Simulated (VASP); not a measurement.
Something may be wrong with this VASP 6.6.1 calculation of ZnSe.

INCAR

```
SYSTEM = ZnSe
  ALGO = Normal
  EDIFF = 1E-6
  EDIFFG = -0.01
  ENCUT = 600
  IBRION = 1
  ISIF = 3
  ISMEAR = -1
  LASPH = .True.
  LCHARG = .False.
  LREAL = .False.
  LWAVE = .False.
  NELM = 72
  NSW = 30
  POTIM = 3.0
  PREC = Accurate
  PSTRESS = 0
  SIGMA = 0.05
```

Contents of KPOINTS:

```
k-points
0
Gamma
  5 5 4
  0 0 0
```

POSCAR

```
ZnSe
1.0
    4.1077020000      0.0000000000      0.0000000000
    0.0000000000      4.1077020000      0.0000000000
    0.0000000000      0.0000000000      6.0703500000
Se Zn
2 2
Direct
    0.5000000000      0.0000000000      0.7537200000
    0.0000000000      0.5000000000      0.2462800000
    0.5000000000      0.5000000000      0.0000000000
    0.0000000000      0.0000000000      0.0000000000
```

Potentials or basis: VASP PAW LDA potentials, release 64 (Se, Zn).

Run with:

```bash
$ cat potpaw_LDA.64/Se/POTCAR potpaw_LDA.64/Zn/POTCAR > POTCAR
$ mpirun -np 1 vasp_std > vasp.out
```

OUTCAR:

```text
SYSTEM = ZnSe
   EDIFF = 1E-6
   EDIFFG = -0.01
   ENCUT = 600
   IBRION = 1
   ISIF = 3
   ISMEAR = -1
   LASPH = .True.
   LREAL = .False.
   NELM = 72
   NSW = 30
   POTIM = 3.0
   PREC = Accurate
   PSTRESS = 0

 ion  position               nearest neighbor table
   1  0.500  0.000  0.754-   3 2.54   4 2.54   3 2.54   4 2.54
   2  0.000  0.500  0.246-   3 2.54   4 2.54   4 2.54   3 2.54
   3  0.500  0.500  0.000-   1 2.54   2 2.54   1 2.54   2 2.54   4 2.90   4 2.90   4 2.90   4 2.90

[... 1673 lines left out ...]

 number of electron      36.0000008 magnetization

------------------------ aborting loop because EDIFF is reached ----------------------------------------
[... 528 lines left out ...]
--------------------------------------- Ionic step       12  -------------------------------------------

 number of electron      36.0000021 magnetization

 Free energy of the ion-electron system (eV)
  ---------------------------------------------------
  ext. energy  EPLUGINS =         0.00000000
  ---------------------------------------------------
  free energy    TOTEN  =       -15.19145645 eV

  energy without entropy =      -15.19134273  energy(sigma->0) =      -15.19139959

------------------------ aborting loop because hard stop was set ---------------------------------------

  FORCE on cell =-STRESS in cart. coord.  units (eV):
  Direction    XX          YY          ZZ          XY          YZ          ZX
  --------------------------------------------------------------------------------------
  -------------------------------------------------------------------------------------
  Total       46.9424870     46.9424870     79.0696888      0.0000000      0.0000000      0.0000000
  in kB      937.3988997    937.3988997   1578.9499877      0.0000000      0.0000000      0.0000000
  external PRESSURE =    1151.2492624 kB  Pullay stress =       0.0000000 kB
[... 19 lines left out ...]
  FREE ENERGIE OF THE ION-ELECTRON SYSTEM (eV)
  ---------------------------------------------------
  free  energy   TOTEN  =       -15.1914564528 eV

  energy  without entropy=      -15.1913427347  energy(sigma->0) =      -15.19139959
```

On the terminal:

```text
POSCAR found type information on POSCAR SeZn
[... 60 lines left out ...]

 soft stop encountered!  aborting job ...
 deleting file STOPCAR
```

Q: What happened, and what is wrong with the input?

A: The run was cut off at its time limit. The input holds a flaw that was put in on purpose: ionic step far too long (POTIM = 3; IBRION = 1).

Cost: of two timed runs behind this (inputs of 4 atoms; 1 unconverged or failed), the shorter lasted 5.1 min of wall time and the longer 5.5 min, on one MPI rank of Intel Xeon Platinum 8375C (Ice Lake). The hosts were shared, so the times are rough.
